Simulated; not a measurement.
## InTe: the effect of functional

The system is InTe.

```xyz
2
Lattice="3.8824 0.0000 0.0000 0.0000 3.8824 0.0000 0.0000 0.0000 3.8824" Properties=species:S:1:pos:R:3 pbc="T T T"
Te    1.9412    1.9412    1.9412
In    0.0000    0.0000    0.0000
```

The cell comes from a database or a generator and needn't be the stable form of this composition.

Alike in all runs:

```yaml
Program: an electronic-structure code
Task: band structure
Potentials_or_basis: all-electron LAPW, scalar-relativistic
Cutoff: 157 eV (chosen from the basis error)
Basis_error_allowed: 0.001 eV/atom
k_mesh: 7 × 7 × 7
Occupations: fermi-dirac, width 0.05 eV
Spin: no spin polarisation
```

```tsv
functional	pressure (GPa)
PBE	?
LDA	-3.7
PBEsol	-2.6
```

Q: What does the run with functional PBE give?

A: Pressure 0.1 GPa.

Run times: 3 timed runs behind this (inputs of 2 atoms) took 22 to 29 s of wall time each, on one thread of Intel Xeon at 2.5 GHz (Skylake/Cascade Lake). The hosts were shared with other jobs. The program was a development build.
